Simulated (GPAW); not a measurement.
Crystal: GaSb.

```
Sb Ga
1.0
     0.00000    3.05900    3.05900
     3.05900    0.00000    3.05900
     3.05900    3.05900    0.00000
Sb Ga
1 1
Direct
  0.75000 0.75000 0.75000
  0.00000 0.00000 0.00000
```

* Program: GPAW 26.7.0
* Task: relaxation of cell and atoms
* Functional: PBEsol
* Dispersion: D4
* Potentials or basis: PAW data sets generated in the run's folder for this functional
* Cutoff: 600 eV
* Basis: pw
* k mesh: 8 × 8 × 8
* Occupations: fermi-dirac, width 0.05 eV
* Spin: no spin polarisation

At the start: pressure -1.4 GPa; volume 28.62 Å³/atom.

Problem. Where does the relaxation end?

Solution. Over 3 steps the energy falls by 3.5 meV/atom and the volume is 27.83 Å³/atom (-2.8 %); space group F-43m (No. 216, to 0.05 Å).

Step by step:
| step | energy change (eV) | largest force (eV/Å) | pressure (GPa) | volume (Å³) |
| --- | --- | --- | --- | --- |
| 1 | 0.0000 | 0.0000 | -1.41 | 57.25 |
| 2 | -0.0024 | 0.0000 | -1.15 | 56.94 |
| 3 | -0.0069 | 0.0000 | 0.06 | 55.65 |

Final structure:
```
CELL_PARAMETERS angstrom
0.00000 3.03033 3.03033
3.03033 0.00000 3.03033
3.03033 3.03033 0.00000
ATOMIC_POSITIONS crystal
Sb 0.75000 0.75000 0.75000
Ga 0.00000 0.00000 0.00000
```

Caveat: the real-space grid changes only in steps as the cell moves.

Cost: the PBEsol+D4 cell relaxation behind this (2 atoms in its input) took 87 s on one thread of Arm Neoverse V1. The host was shared, so the time is rough.
